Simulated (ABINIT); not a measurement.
# ZnSe (Stilleite) (F-43m) in ABINIT: settings compared

One crystal, ZnSe (Stilleite), is run at these levels: PBE+D3(BJ), revPBE, LDA, OLYP; tasks: equation of state, band structure.

Everything below comes from runs of ABINIT 10.8.3 (patched build). Logs are shortened: lines on timing, memory, paths and dates and some standing lists are left out, and cuts for length are marked. The log counts tension as positive stress, the text compression.

**Measured values to compare with.**

“Alloy Disordering Effects on the Thermal Conductivity and Energy Gap Temperature Dependence of Cd1−xZnxSe Ternary Crystals Grown by the Bridgman Method”, 2023, pmc:10253836 reports, for a bulk crystal of ZnSe at 300 K: band gap 2.695 ± 0.003 eV (an exciton energy, a little under the gap).

How close the calculation comes is told below.

## Step 1: Starting point

It takes space group F-43m (No. 216, cubic). Conventional cell: a = 5.668 Å, b = 5.668 Å, c = 5.668 Å, α = 90.00°, β = 90.00°, γ = 90.00°. Around Se (site symmetry -43m) lie 4 Zn at 2.45 Å. Zn (site symmetry -43m) has 4 Se at 2.45 Å as nearest neighbours.

## Step 2: Equation of state, PBE+D3(BJ)

File run.abi:

```
# Datasets: one volume each
ndtset 7
getwfk -1
scalecart1 3*0.9795861087
scalecart2 3*0.9864848297
scalecart3 3*0.9932883884
scalecart4 3*1.0000000000
scalecart5 3*1.0066227096
scalecart6 3*1.0131594038
scalecart7 3*1.0196128224

# Pseudopotentials
pp_dirpath "./"
pseudos "Se.GGA_PBE-JTH.xml, Zn.GGA_PBE-JTH.xml"

# Structure
acell 7.5732633804 7.5732633804 7.5732633804
rprim
     0.0000000000     0.7071067812     0.7071067812
     0.7071067812     0.0000000000     0.7071067812
     0.7071067812     0.7071067812     0.0000000000
ntypat 2
znucl 34 30
natom 2
typat 1 2
xred
     0.7500000000     0.7500000000     0.7500000000
     0.0000000000     0.0000000000     0.0000000000

# Plane-wave basis
ecut 20.0
pawecutdg 40.0

# k points
kptopt 1
ngkpt 8 8 8
nshiftk 1
shiftk 0.0 0.0 0.0

# Exchange and correlation
ixc 11
vdw_xc 7

# Bands and occupations
nband 13
occopt 3
tsmear 0.05 eV

# SCF cycle
nstep 100
tolvrs 1.0e-9

# Output
iomode 3
prtwf 1
prtden 0
prteig 0
prtebands 0
```

Potentials or basis: JTH PAW PBE v2.0.

Launch:

```console
$ abinit run.abi > log 2>&1
```

run.abo:

```text
.Version 10.8.3 of ABINIT
 DATASET    1 : space group F-4 3 m (#216); Bravais cF (face-center cubic)
================================================================================
 Values of the parameters that define the memory need for DATASET  1.
     intxc =       0    ionmov =       0      iscf =      17    lmnmax =      18
     lnmax =       6     mgfft =      30  mpssoang =       3    mqgrid =    3001
     natom =       2  nloc_mem =       2    nspden =       1   nspinor =       1
    nsppol =       1      nsym =      24    n1xccc =       1    ntypat =       2
    occopt =       3   xclevel =       2
       mpw =        1249          nfft =       27000          nkpt =          29
 PAW method is used; the additional fine FFT grid is defined by:
   mgfftf=        45    nfftf =     91125
================================================================================
================================================================================
[... 71 lines left out ...]
 DATASET    7 : space group F-4 3 m (#216); Bravais cF (face-center cubic)
================================================================================
 Values of the parameters that define the memory need for DATASET  7.
     intxc =       0    ionmov =       0      iscf =      17    lmnmax =      18
     lnmax =       6     mgfft =      32  mpssoang =       3    mqgrid =    3001
     natom =       2  nloc_mem =       2    nspden =       1   nspinor =       1
    nsppol =       1      nsym =      24    n1xccc =       1    ntypat =       2
    occopt =       3   xclevel =       2
       mpw =        1405          nfft =       32768          nkpt =          29
 PAW method is used; the additional fine FFT grid is defined by:
   mgfftf=        45    nfftf =     91125
================================================================================
================================================================================

--------------------------------------------------------------------------------
------------- Echo of variables that govern the present computation ------------
--------------------------------------------------------------------------------
 -outvars: echo values of preprocessed input variables --------
            acell      7.5732633804E+00  7.5732633804E+00  7.5732633804E+00 Bohr
              amu      7.89600000E+01  6.53900000E+01
             ecut      2.00000000E+01 Hartree
           getwfk          -1
              ixc          11
           jdtset        1    2    3    4    5    6    7
         kptrlatt        8    0    0      0    8    0      0    0    8
          kptrlen1     5.93493088E+01
          kptrlen2     5.97672755E+01
          kptrlen3     6.01794766E+01
          kptrlen4     6.05861070E+01
          kptrlen5     6.09873512E+01
          kptrlen6     6.13833841E+01
          kptrlen7     6.17743716E+01
            natom           2
            nband          13
           ndtset           7
            ngfft1         30      30      30
            ngfft2         32      32      32
            ngfft3         32      32      32
            ngfft4         32      32      32
            ngfft5         32      32      32
            ngfft6         32      32      32
            ngfft7         32      32      32
          ngfftdg          45      45      45
             nkpt          29
            nstep         100
             nsym          24
           ntypat           2
           occopt           3
        pawecutdg      4.00000000E+01 Hartree
         pawxcdev           0
           prtden           0
        prtebands           0
           prteig           0
            rprim1     0.0000000000E+00  6.9267198023E-01  6.9267198023E-01
                       6.9267198023E-01  0.0000000000E+00  6.9267198023E-01
                       6.9267198023E-01  6.9267198023E-01  0.0000000000E+00
            rprim2     0.0000000000E+00  6.9755011263E-01  6.9755011263E-01
                       6.9755011263E-01  0.0000000000E+00  6.9755011263E-01
                       6.9755011263E-01  6.9755011263E-01  0.0000000000E+00
            rprim3     0.0000000000E+00  7.0236095512E-01  7.0236095512E-01
                       7.0236095512E-01  0.0000000000E+00  7.0236095512E-01
                       7.0236095512E-01  7.0236095512E-01  0.0000000000E+00
            rprim4     0.0000000000E+00  7.0710678120E-01  7.0710678120E-01
                       7.0710678120E-01  0.0000000000E+00  7.0710678120E-01
                       7.0710678120E-01  7.0710678120E-01  0.0000000000E+00
            rprim5     0.0000000000E+00  7.1178974407E-01  7.1178974407E-01
                       7.1178974407E-01  0.0000000000E+00  7.1178974407E-01
                       7.1178974407E-01  7.1178974407E-01  0.0000000000E+00
            rprim6     0.0000000000E+00  7.1641188486E-01  7.1641188486E-01
                       7.1641188486E-01  0.0000000000E+00  7.1641188486E-01
                       7.1641188486E-01  7.1641188486E-01  0.0000000000E+00
            rprim7     0.0000000000E+00  7.2097514092E-01  7.2097514092E-01
                       7.2097514092E-01  0.0000000000E+00  7.2097514092E-01
                       7.2097514092E-01  7.2097514092E-01  0.0000000000E+00
          spgroup         216
           tolvrs      1.00000000E-09
           tsmear      1.83746611E-03 Hartree
            typat      1  2
           useylm           1
           vdw_xc           7
           xangst1     4.1639266695E+00  4.1639266695E+00  4.1639266695E+00
                       0.0000000000E+00  0.0000000000E+00  0.0000000000E+00
           xangst2     4.1932510629E+00  4.1932510629E+00  4.1932510629E+00
                       0.0000000000E+00  0.0000000000E+00  0.0000000000E+00
           xangst3     4.2221709498E+00  4.2221709498E+00  4.2221709498E+00
                       0.0000000000E+00  0.0000000000E+00  0.0000000000E+00
           xangst4     4.2506999972E+00  4.2506999972E+00  4.2506999972E+00
                       0.0000000000E+00  0.0000000000E+00  0.0000000000E+00
           xangst5     4.2788511489E+00  4.2788511489E+00  4.2788511489E+00
                       0.0000000000E+00  0.0000000000E+00  0.0000000000E+00
           xangst6     4.3066366749E+00  4.3066366749E+00  4.3066366749E+00
                       0.0000000000E+00  0.0000000000E+00  0.0000000000E+00
           xangst7     4.3340682213E+00  4.3340682213E+00  4.3340682213E+00
                       0.0000000000E+00  0.0000000000E+00  0.0000000000E+00
            xcart1     7.8686810138E+00  7.8686810138E+00  7.8686810138E+00
                       0.0000000000E+00  0.0000000000E+00  0.0000000000E+00
            xcart2     7.9240960860E+00  7.9240960860E+00  7.9240960860E+00
                       0.0000000000E+00  0.0000000000E+00  0.0000000000E+00
            xcart3     7.9787467519E+00  7.9787467519E+00  7.9787467519E+00
                       0.0000000000E+00  0.0000000000E+00  0.0000000000E+00
            xcart4     8.0326588381E+00  8.0326588381E+00  8.0326588381E+00
                       0.0000000000E+00  0.0000000000E+00  0.0000000000E+00
            xcart5     8.0858568049E+00  8.0858568049E+00  8.0858568049E+00
                       0.0000000000E+00  0.0000000000E+00  0.0000000000E+00
            xcart6     8.1383638394E+00  8.1383638394E+00  8.1383638394E+00
                       0.0000000000E+00  0.0000000000E+00  0.0000000000E+00
            xcart7     8.1902019493E+00  8.1902019493E+00  8.1902019493E+00
                       0.0000000000E+00  0.0000000000E+00  0.0000000000E+00
             xred      7.5000000000E-01  7.5000000000E-01  7.5000000000E-01
                       0.0000000000E+00  0.0000000000E+00  0.0000000000E+00
            znucl       34.00000   30.00000

================================================================================

 chkinp: Checking input parameters for consistency, jdtset=   1.

 chkinp: Checking input parameters for consistency, jdtset=   2.
[... 40 lines left out ...]
 getcut: wavevector=  0.0000  0.0000  0.0000  ngfft=  45  45  45
         ecut(hartree)=     40.000   => boxcut(ratio)=   2.08320

--- Pseudopotential description ------------------------------------------------
- pspini: atom type   1  psp file is ./Se.GGA_PBE-JTH.xml
 Pseudopotential format is: paw10
 basis_size (lnmax)=  4 (lmn_size=  8), orbitals=   0   0   1   1
 Spheres core radius: rc_sph= 2.21132333
 Shapefunction is BESSEL type: shapef(r,l)=aa(1,l)*jl(q(1,l)*r)+aa(2,l)*jl(q(2,l)*r)
 Radius for shape functions =  2.00656599
 Compensation charge density is not taken into account in XC energy/potential

- pspini: atom type   2  psp file is ./Zn.GGA_PBE-JTH.xml
 Pseudopotential format is: paw10
 basis_size (lnmax)=  6 (lmn_size= 18), orbitals=   0   0   1   1   2   2
 Spheres core radius: rc_sph= 2.30769763
 Shapefunction is SIN type: shapef(r)=[sin(pi*r/rshp)/(pi*r/rshp)]**2
 Radius for shape functions =  1.80965103
 Compensation charge density is not taken into account in XC energy/potential

   7.09926356E+02                                ecore*ucvol(ha*bohr**3)
--------------------------------------------------------------------------------

================================================================================

--- !BeginCycle
iteration_state: {dtset: 1, }
solver: {iscf: 17, nstep: 100, nline: 4, wfoptalg: 10, }
tolerances: {tolvrs: 1.00E-09, }
...
[... 1338 lines left out ...]
-Cartesian components of stress tensor (GPa)         [Pressure= -3.9049E+00 GPa]
- sigma(1 1)=  3.90488085E+00  sigma(3 2)=  0.00000000E+00
- sigma(2 2)=  3.90488085E+00  sigma(3 1)=  0.00000000E+00
- sigma(3 3)=  3.90488085E+00  sigma(2 1)=  0.00000000E+00

== END DATASET(S) ==============================================================
================================================================================

 -outvars: echo values of variables after computation  --------
            acell      7.5732633804E+00  7.5732633804E+00  7.5732633804E+00 Bohr
           etotal1    -7.3964115877E+01
           etotal2    -7.3964779160E+01
           etotal3    -7.3965123293E+01
           etotal4    -7.3965177322E+01
           etotal5    -7.3964977557E+01
           etotal6    -7.3964536783E+01
           etotal7    -7.3963888596E+01
            fcart1    -0.0000000000E+00 -0.0000000000E+00 -0.0000000000E+00
                      -0.0000000000E+00 -0.0000000000E+00 -0.0000000000E+00
            fcart2    -4.7785038243E-30  1.5928346081E-30  1.5928346081E-30
                       4.7785038243E-30 -1.5928346081E-30 -1.5928346081E-30
            fcart3     3.1638488790E-30  3.9548110988E-31 -3.1638488790E-30
                      -3.1638488790E-30 -3.9548110988E-31  3.1638488790E-30
            fcart4     7.8565358855E-30 -1.5713071771E-30 -4.7139215313E-30
                      -7.8565358855E-30  1.5713071771E-30  4.7139215313E-30
            fcart5    -5.8536349895E-30 -1.1707269979E-30  1.1317027646E-29
                       5.8536349895E-30  1.1707269979E-30 -1.1317027646E-29
[... 38 lines left out ...]
                       0.0000000000E+00  0.0000000000E+00  0.0000000000E+00
           xangst1     4.1639266695E+00  4.1639266695E+00  4.1639266695E+00
                       0.0000000000E+00  0.0000000000E+00  0.0000000000E+00
           xangst2     4.1932510629E+00  4.1932510629E+00  4.1932510629E+00
                       0.0000000000E+00  0.0000000000E+00  0.0000000000E+00
           xangst3     4.2221709498E+00  4.2221709498E+00  4.2221709498E+00
                       0.0000000000E+00  0.0000000000E+00  0.0000000000E+00
           xangst4     4.2506999972E+00  4.2506999972E+00  4.2506999972E+00
                       0.0000000000E+00  0.0000000000E+00  0.0000000000E+00
           xangst5     4.2788511489E+00  4.2788511489E+00  4.2788511489E+00
                       0.0000000000E+00  0.0000000000E+00  0.0000000000E+00
           xangst6     4.3066366749E+00  4.3066366749E+00  4.3066366749E+00
                       0.0000000000E+00  0.0000000000E+00  0.0000000000E+00
           xangst7     4.3340682213E+00  4.3340682213E+00  4.3340682213E+00
                       0.0000000000E+00  0.0000000000E+00  0.0000000000E+00
             xred      7.5000000000E-01  7.5000000000E-01  7.5000000000E-01
                       0.0000000000E+00  0.0000000000E+00  0.0000000000E+00
 Calculation completed.
```

Wall time 2.8 min (1 thread of Arm Neoverse V2, shared host); peak memory 0.15 GiB.

Results:

```yaml
Equilibrium_volume: 22.62 Å³/atom
Bulk_modulus: 64 GPa
Pressure_derivative_of_the_bulk_modulus: 4.1
```

Energy against volume, from the lowest point:
| volume (Å³/atom) | energy (meV/atom) |
| --- | --- |
| 21.391 | 14.44 |
| 21.846 | 5.42 |
| 22.301 | 0.74 |
| 22.757 | 0.00 |
| 23.212 | 2.72 |
| 23.667 | 8.71 |
| 24.122 | 17.53 |

Caveat: the cutoff is too short for stress, so the log's stress isn't used; pressures at fixed basis lie under the slope of the energies.

## Step 3: Equation of state, revPBE

run.abi, as its differences from that of step 2:

```diff
@@ -40,4 +40,3 @@
 # Exchange and correlation
-ixc 11
-vdw_xc 7
+ixc 14
 
@@ -58 +57,2 @@
 prtebands 0
+enunit 2
```

Potentials or basis: JTH PAW PBE v2.0.

Launch:

```console
$ abinit run.abi > log 2>&1
```

It took 2.9 min on 1 thread of Arm Neoverse V2, shared host; peak memory 0.15 GiB.

Results (log left out):

```yaml
Equilibrium_volume: "24.20 Å³/atom (rough: see the caveat)"
Bulk_modulus: 54 GPa (rough)
```

Energy against volume, from the lowest point:
```csv
volume (Å³/atom),energy (meV/atom)
21.391,67.68
21.846,45.85
22.301,28.79
22.757,16.09
23.212,7.23
23.667,2.03
24.122,0.00
```

Caveat: the cutoff is too short for stress, so the log's stress isn't used; pressures at fixed basis lie under the slope of the energies; the minimum lies near or beyond the end of the volumes run; the PAW data sets were made with another functional, which shifts forces and pressure a little.

(Continued in part 2 of 2.)
